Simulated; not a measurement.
Input, command and steps of a relaxation.

```yaml
crystal:
  lattice:
    - [0.0, 2.0131386949, 2.0131386949]
    - [2.0131386949, 0.0, 2.0131386949]
    - [2.0131386949, 2.0131386949, 0.0]
  atoms:
    - { symbol: H, position: [0.5, 0.5, 0.5] }
    - { symbol: Rh, position: [0.0, 0.0, 0.0] }
basis:
  ecutwfc: 420
kpoints:
  mp_grid: { grid: [18, 18, 18] }
hamiltonian:
  xc: pbe
scf:
  occupations: { method: gaussian, width: 0.1 }
output:
  forces: true
  stress: true
  eigenvalues: true
relax:
  adjacent_minimum: "off"
  f_tol: 0.008
  max_steps: 50
  cell: { stress_tol: 0.08, p_target: 1.0 }
```

```bash
dft run input.yaml --threads 1 --pin off --max-ram 1331MiB --backend cpu --events-out ev --progress --plain --runs-dir out
```

Theory: DFT PBE, scalar-relativistic, plane waves, PAW.

Of 4 frames 3 are shown, positions in Å and forces in eV/Å; the SCF threshold varies from step to step. Steps run on the plane waves of an earlier cell, with a Pulay correction in the pressure. The basis is chosen afresh for the last frame, the zero of the energies, and at times for earlier ones too; energy and pressure step there, also at an unchanged geometry. The relaxation lowers the enthalpy F + PV at the target pressure, so the free energy itself can rise.

```xyz
2
Lattice="0.0000 2.0131 2.0131 2.0131 0.0000 2.0131 2.0131 2.0131 0.0000" Properties=species:S:1:pos:R:3:forces:R:3 pbc="T T T" step=1 free_energy_over_end_meV_per_atom=0.46 pressure_GPa=2.30
H     2.0131    2.0131    2.0131    0.0000    0.0000    0.0000
Rh    0.0000    0.0000    0.0000    0.0000    0.0000    0.0000
2
Lattice="0.0000 2.0204 2.0204 2.0204 0.0000 2.0204 2.0204 2.0204 0.0000" Properties=species:S:1:pos:R:3:forces:R:3 pbc="T T T" step=2 free_energy_over_end_meV_per_atom=0.02 pressure_GPa=-0.23
H     2.0204    2.0204    2.0204    0.0000    0.0000    0.0000
Rh    0.0000    0.0000    0.0000    0.0000    0.0000    0.0000
2
Lattice="0.0000 2.0169 2.0169 2.0169 0.0000 2.0169 2.0169 2.0169 0.0000" Properties=species:S:1:pos:R:3:forces:R:3 pbc="T T T" step=4 free_energy_over_end_meV_per_atom=0.00 pressure_GPa=0.99
H     2.0169    2.0169    2.0169    0.0000    0.0000    0.0000
Rh    0.0000    0.0000    0.0000    0.0000    0.0000    0.0000
```

The run behind this (2 atoms in its input) took 16 s of wall time on one thread (processor not recorded). The program was a development build.
